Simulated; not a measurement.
# Pd (P6_3/mmc): further runs

One crystal, Pd, is run at these levels: PBEsol; tasks: single point, equation of state.

All numbers are computed with an electronic-structure code; they aren't measurements. Logs are shortened: lines on timing, memory, paths and dates and some standing lists are left out, and cuts for length are marked.

## Step 1: The structure

Symmetry: P6_3/mmc, No. 194, hexagonal system. The conventional cell has a = 2.784 Å, b = 2.784 Å, c = 4.629 Å, α = 90.00°, β = 90.00°, γ = 120.00°. Pd (site symmetry -6m2) is surrounded by 12 Pd at 2.78 to 2.82 Å.

This isn't the form of Pd at room conditions, which is fcc.

## Step 2: Single point, PBEsol, 14.60 Å³/atom (volume scaled by 0.94)

Input file input.yaml:

```yaml
crystal:
  lattice:
    - [2.7268396102, 0.0, 0.0]
    - [-1.3634198051, 2.3615123745, 0.0]
    - [0.0, 0.0, 4.5343992815]
  atoms:
    - { symbol: Pd, position: [0.3333333333, 0.6666666667, 0.25] }
    - { symbol: Pd, position: [0.6666666667, 0.3333333333, 0.75] }
kpoints:
  mp_grid: { grid: [11, 11, 6] }
scf:
  occupations: { method: fermi_dirac, width: 0.05 }
hamiltonian:
  xc: pbesol
  pseudopotentials: { kind: all_electron, lapw: { basis_error: 0.001 } }
output:
  forces: true
  stress: true
  eigenvalues: true
```

Potentials or basis: all-electron LAPW, scalar-relativistic.

The run is started by

```bash
$ dft run input.yaml --threads 1 --pin off --max-ram 3072MiB --backend cpu --events-out ev --progress --plain --runs-dir out
```

The log of the run:

```text
Warning: RAYON_NUM_THREADS=1 ignored (pool sized by the plan → 1); use --threads N
LAPW: plane waves up to 8.451 Å⁻¹, error target 1.0e-3 eV per atom; small_component_spin mean_spin; Pd in spheres of 1.363 Å, 28 of its electrons in bands, Dirac shells [] (how accurate: hamiltonian.pseudopotentials.lapw.basis_error, Limitations)
Engine: dft, x86_64-unknown-linux-gnu
Pseudopotentials: kind: all_electron
Pseudopotential: Pd, LAPW, valence charge 28, lapw/all_electron/scalar/gaussian/Pd, Koelling and Harmon's equation, gaussian nucleus
Functional definition: PBEsol
  exchange = pbesol_x
  correlation = pbesol_c
Crystal: 2 atoms, lattice volume = 29.199 Å³
Basis set: ecut = 272.096119849826 eV, 313 PW (Γ), exchange–correlation at level 2
Bands: 34, of which v1, the nominal top of the filled ones, is band 28 counted from 1 (27 counted from 0)
Symmetry: 24 space group operations
Space group: P63/mmc (ITA 194), of the structure as read, at distance tolerance 3.1e-5 Å
k-points: 64 of 726
Non-local potential: Pd, projectors of the file, none
Initial density: superposition of atomic densities (chi_scale 0.1, normalization cell)
Initial wavefunctions: plane waves of lowest kinetic energy (no species holds an atomic orbital)
Functional: x = pbesol(κ = 0.804, μ = 0.12345679012345678), c = pbesol(β = 0.046)
iter 1 solved again at ethr=9.03e-4 eV; its pass at ethr=1.00e-1 eV (dr2=5.06e-1 eV) is discarded
SCF iter   1: F=—  HF=-274483.001655 eV  |F-HF|=—  |Δ(HF+E_count)|=         —  Δρ=5.57e-2  dr2=5.07e-1  ethr=9.03e-4  ⟨swp⟩=2.4  Hψ=13680  notcnv=0
preconditioner: auto → Kerker (q_TF=auto, 3.041 Å⁻¹)  [metal: Δε(μ)=0.012 eV  Ē_g=11.645 eV  σ=0.050 eV  W_gap=0.06  n_scr=22 (ndim 8)  ℏωp=30.7 eV  f_vac=0.005  D(μ)=5.53/eV (n_scr^D=98)]
iter 2 solved again at ethr=1.60e-5 eV; its pass at ethr=9.03e-4 eV (dr2=8.97e-3 eV) is discarded
SCF iter   2: F=—  HF=-274481.314098 eV  |F-HF|=—  |Δ(HF+E_count)|=    1.69e0  Δρ=5.78e-3  dr2=8.97e-3  ethr=1.60e-5  ⟨swp⟩=2.0  Hψ=10789  notcnv=0
SCF iter   3: F=—  HF=-274480.942751 eV  |F-HF|=—  |Δ(HF+E_count)|=   3.71e-1  Δρ=1.43e-2  dr2=4.64e-2  ethr=1.60e-5  ⟨swp⟩=3.0  Hψ=7259  notcnv=0
SCF iter   4: F=—  HF=-274480.919133 eV  |F-HF|=—  |Δ(HF+E_count)|=         —  Δρ=5.66e-3  dr2=9.54e-3  ethr=1.60e-5  ⟨swp⟩=2.0  Hψ=6265  notcnv=0
the basis was enlarged: its passes take 197.9 KiB over the memory plan, 1 of 1 planned eigensolver slots
SCF iter   5: F=—  HF=-274480.920041 eV  |F-HF|=—  |Δ(HF+E_count)|=   9.08e-4  Δρ=1.74e-3  dr2=9.75e-4  ethr=1.60e-5  ⟨swp⟩=2.0  Hψ=5916  notcnv=0
SCF iter   6: F=—  HF=-274480.920023 eV  |F-HF|=—  |Δ(HF+E_count)|=   1.83e-5  Δρ=4.04e-4  dr2=4.05e-5  ethr=1.74e-6  ⟨swp⟩=2.0  Hψ=6264  notcnv=0
SCF iter   7: F=—  HF=-274480.919987 eV  |F-HF|=—  |Δ(HF+E_count)|=   3.55e-5  Δρ=1.80e-4  dr2=5.33e-6  ethr=7.23e-8  ⟨swp⟩=2.0  Hψ=6264  notcnv=0
SCF iter   8: F=—  HF=-274480.919987 eV  |F-HF|=—  |Δ(HF+E_count)|=   3.03e-7  Δρ=3.27e-5  dr2=2.12e-7  ethr=9.51e-9  ⟨swp⟩=2.0  Hψ=6264  notcnv=0
SCF iter   9: F=-274480.919987 eV  HF=-274480.919987 eV  |F-HF|=1.86e-9  |Δ(HF+E_count)|=   2.90e-8  Δρ=5.57e-6  dr2=8.27e-9  ethr=3.79e-10  ⟨swp⟩=2.0  Hψ=6264  notcnv=0
SCF 1 converged in 9 iterations: F = -274480.919987 eV  dr2 = 8.27e-9
SCF converged after 9 iterations
Free energy (F): -274480.919987 eV
Harris-Foulkes:  -274480.919987 eV  (|F-HF|=1.86e-9)
Internal energy: -274480.875488 eV  (E = F + TS)
E sigma→0 (E₀):  -274480.897737 eV
Entropy (-TS):   -0.044500 eV (-22.250 meV/atom)
Fermi energy:    21.646988 eV
--- Per-component energies (eV) ---
  E_band       = -6263.165951
  E_kinetic    = 286431.945317
  E_xc         = -7711.099623
  E_electrostatic = -553201.721181  (all electrons and nuclei)
  E_smearing   = -0.044500  (= −TS)
  E_closure    = 0.000000  (closes the sum)
  E_atoms      = -274472.095641  (free atoms, spherical and without spin; not in F)
  Σ components = -274480.919987   (vs F -274480.919987, Δ=0.00e0)
  Basis errors (estimates in eV, not in F): energy 2.3e-4 per atom: plane waves 2.0e-4 (1.0e-4 summed), levels above the bands 1.2e-121, relativity 2.4e-8, radial functions 2.7e-5, core shells 7.4e-8; eigenvalues (radial functions only) 1.1e-6; not estimated: angular momenta, meshes, grids; target (lapw.basis_error) 1.0e-3; muffin-tin radii Pd 1.363 Å
--- Forces (eV/Å), atoms counted from 1 ---
  atom   1  Pd     0.00000000    -0.00000000     0.00000000
  atom   2  Pd     0.00000000     0.00000000     0.00000000
  max |Σ_I F_I| component: 4.63e-18 eV/Å
--- Stress (GPa, compression-positive) ---
        0.097580       0.000000       0.000000
       -0.000000       0.097580       0.000000
        0.000000       0.000000       0.531078
  P = ⅓ Tr σ = 0.2421 GPa (2.421 kbar)
--- Band table (eV; the first three rows and the last of 64) ---
  k-point 0: bands = ["-302.7777", "-302.7777", "-302.7777", "-302.7777", "-302.7483", "-302.7483", "-302.7399", "-302.7399", "-302.7399", "-302.7399", "-62.4500", "-62.3971", "-28.3403", "-28.0335", "-28.0335", "-27.9782", "-27.9782", "-27.9305", "14.2994", "16.1856", "18.6162", "18.8239", "18.8239", "19.1914", "19.1914", "19.9092", "19.9092", "21.3929", "21.3929", "22.3646", "28.6923", "38.5604", "40.1706", "40.9840"]
  k-point 1: bands = ["-302.7777", "-302.7777", "-302.7777", "-302.7777", "-302.7483", "-302.7483", "-302.7399", "-302.7399", "-302.7399", "-302.7399", "-62.4465", "-62.4006", "-28.3134", "-28.0298", "-28.0298", "-27.9819", "-27.9819", "-27.9585", "14.5446", "16.2270", "18.5484", "18.7685", "18.7685", "19.1126", "19.1126", "20.0960", "20.0960", "21.3599", "21.3599", "21.3869", "30.0366", "38.1310", "40.4642", "40.5079"]
  k-point 2: bands = ["-302.7777", "-302.7777", "-302.7777", "-302.7777", "-302.7483", "-302.7483", "-302.7399", "-302.7399", "-302.7399", "-302.7399", "-62.4368", "-62.4103", "-28.2394", "-28.0345", "-28.0197", "-28.0197", "-27.9920", "-27.9920", "15.2077", "16.2617", "18.4376", "18.7196", "18.7196", "18.9372", "18.9372", "19.7373", "20.5010", "20.5010", "21.2175", "21.2175", "32.8052", "37.4746", "39.5633", "39.9107"]
  k-point 63: bands = ["-302.7777", "-302.7777", "-302.7777", "-302.7777", "-302.7483", "-302.7483", "-302.7399", "-302.7399", "-302.7399", "-302.7399", "-62.3772", "-62.3772", "-28.3229", "-28.3229", "-28.2307", "-28.2307", "-28.0277", "-28.0277", "17.2909", "17.2909", "17.9395", "17.9395", "18.7579", "18.7579", "19.8552", "19.8552", "21.4798", "21.4798", "27.9550", "27.9550", "30.4221", "30.4221", "31.9529", "31.9529"]
```

It took 20 s on 1 thread of Intel Xeon at 2.70GHz, shared host; peak memory 0.4 GiB.

What came out:

```yaml
Free_energy: -274480.9200 eV
Pressure: 0.2 GPa
Band_gap_on_the_k_mesh: none (metal or under the smearing width)
```

## Step 3: Single point, PBEsol, 14.91 Å³/atom (volume scaled by 0.96)

Changes to input.yaml since step 2:

```diff
@@ -2,5 +2,5 @@
   lattice:
-    - [2.7268396102, 0.0, 0.0]
-    - [-1.3634198051, 2.3615123745, 0.0]
-    - [0.0, 0.0, 4.5343992815]
+    - [2.7460433387, 0.0, 0.0]
+    - [-1.3730216694, 2.3781432912, 0.0]
+    - [0.0, 0.0, 4.566332723]
   atoms:
```

Potentials or basis: all-electron LAPW, scalar-relativistic.

The run is started by

```bash
$ dft run input.yaml --threads 1 --pin off --max-ram 3072MiB --backend cpu --events-out ev --progress --plain --runs-dir out
```

Wall time 22 s (1 thread of Intel Xeon at 2.70GHz, shared host); peak memory 0.4 GiB.

It converged, with:

```yaml
Free_energy: -274480.9129 eV
Pressure: -3.8 GPa
Band_gap_on_the_k_mesh: none (metal or under the smearing width)
```

## Step 4: Single point, PBEsol, 15.22 Å³/atom (volume scaled by 0.98)

Changes to input.yaml since step 3:

```diff
@@ -2,5 +2,5 @@
   lattice:
-    - [2.7460433387, 0.0, 0.0]
-    - [-1.3730216694, 2.3781432912, 0.0]
-    - [0.0, 0.0, 4.566332723]
+    - [2.7649821671, 0.0, 0.0]
+    - [-1.3824910836, 2.3945447978, 0.0]
+    - [0.0, 0.0, 4.597825668]
   atoms:
```

The run is started by

```bash
$ dft run input.yaml --threads 1 --pin off --max-ram 3072MiB --backend cpu --events-out ev --progress --plain --runs-dir out
```

It took 22 s on 1 thread of Intel Xeon at 2.70GHz, shared host; peak memory 0.4 GiB.

It converged, with:

```
Free energy            : -274480.8911 eV
Pressure               : -7.3 GPa
Band gap on the k mesh : none (metal or under the smearing width)
```

## Step 5: Single point, PBEsol, 15.53 Å³/atom

Changes to input.yaml since step 4:

```diff
@@ -2,5 +2,5 @@
   lattice:
-    - [2.7649821671, 0.0, 0.0]
-    - [-1.3824910836, 2.3945447978, 0.0]
-    - [0.0, 0.0, 4.597825668]
+    - [2.7836650458, 0.0, 0.0]
+    - [-1.3918325229, 2.4107246453, 0.0]
+    - [0.0, 0.0, 4.628893]
   atoms:
```

The run is started by

```bash
$ dft run input.yaml --threads 1 --pin off --max-ram 3072MiB --backend cpu --events-out ev --progress --plain --runs-dir out
```

Wall time 27 s (1 thread of Intel Xeon at 2.70GHz, shared host); peak memory 0.4 GiB.

The run converged. Its results:

```
Free energy            : -274480.8566 eV
Pressure               : -10.4 GPa
Band gap on the k mesh : none (metal or under the smearing width)
```

## Step 6: Single point, PBEsol, 15.84 Å³/atom (volume scaled by 1.02)

Changes to input.yaml since step 5:

```diff
@@ -2,5 +2,5 @@
   lattice:
-    - [2.7836650458, 0.0, 0.0]
-    - [-1.3918325229, 2.4107246453, 0.0]
-    - [0.0, 0.0, 4.628893]
+    - [2.8021004509, 0.0, 0.0]
+    - [-1.4010502255, 2.4266901745, 0.0]
+    - [0.0, 0.0, 4.6595488139]
   atoms:
```

Potentials or basis: all-electron LAPW, scalar-relativistic.

The run is started by

```bash
$ dft run input.yaml --threads 1 --pin off --max-ram 3072MiB --backend cpu --events-out ev --progress --plain --runs-dir out
```

Run time: 20 s. Hardware: 1 thread of Intel Xeon at 2.70GHz, shared host; peak memory 0.4 GiB.

It converged, with:

- Free energy: -274480.8111 eV
- Pressure: -13.0 GPa
- Band gap on the k mesh: none (metal or under the smearing width)

## Step 7: Single point, PBEsol, 16.15 Å³/atom (volume scaled by 1.04)

Changes to input.yaml since step 6:

```diff
@@ -2,5 +2,5 @@
   lattice:
-    - [2.8021004509, 0.0, 0.0]
-    - [-1.4010502255, 2.4266901745, 0.0]
-    - [0.0, 0.0, 4.6595488139]
+    - [2.8202964182, 0.0, 0.0]
+    - [-1.4101482091, 2.4424483444, 0.0]
+    - [0.0, 0.0, 4.6898064722]
   atoms:
```

The run is started by

```bash
$ dft run input.yaml --threads 1 --pin off --max-ram 3072MiB --backend cpu --events-out ev --progress --plain --runs-dir out
```

It took 19 s on 1 thread of Intel Xeon at 2.70GHz, shared host; peak memory 0.4 GiB.

It converged, with:

| Quantity | Value |
| --- | --- |
| Free energy | -274480.7559 eV |
| Pressure | -15.3 GPa |
| Band gap on the k mesh | none (metal or under the smearing width) |

## Step 8: Single point, PBEsol, 16.46 Å³/atom (volume scaled by 1.06)

Changes to input.yaml since step 7:

```diff
@@ -2,5 +2,5 @@
   lattice:
-    - [2.8202964182, 0.0, 0.0]
-    - [-1.4101482091, 2.4424483444, 0.0]
-    - [0.0, 0.0, 4.6898064722]
+    - [2.838260574, 0.0, 0.0]
+    - [-1.419130287, 2.4580057597, 0.0]
+    - [0.0, 0.0, 4.7196786564]
   atoms:
```

The run is started by

```bash
$ dft run input.yaml --threads 1 --pin off --max-ram 3072MiB --backend cpu --events-out ev --progress --plain --runs-dir out
```

Run time: 22 s. Hardware: 1 thread of Intel Xeon at 2.70GHz, shared host; peak memory 0.4 GiB.

The run converged. Its results:

```yaml
Free_energy: -274480.6926 eV
Pressure: -17.3 GPa
Band_gap_on_the_k_mesh: none (metal or under the smearing width)
```

## Step 9: Equation of state, PBEsol

Potentials or basis: all-electron LAPW, scalar-relativistic.

This step only gathers the single runs of the series.

Results:

- Equilibrium volume: 14.62 Å³/atom (rough: see the caveat)
- Bulk modulus at fixed shape and positions: 203 GPa (rough)

Energy against volume, from the lowest point:
| volume (Å³/atom) | energy (meV/atom) |
| --- | --- |
| 14.600 | 0.00 |
| 14.910 | 3.55 |
| 15.221 | 14.43 |
| 15.531 | 31.68 |
| 15.842 | 54.46 |
| 16.153 | 82.02 |
| 16.463 | 113.70 |

Caveat: the minimum lies near or beyond the end of the volumes run; the cell was scaled at fixed shape and fractional positions, which overstates the stiffness of a crystal with free parameters, most of all of layers and chains.
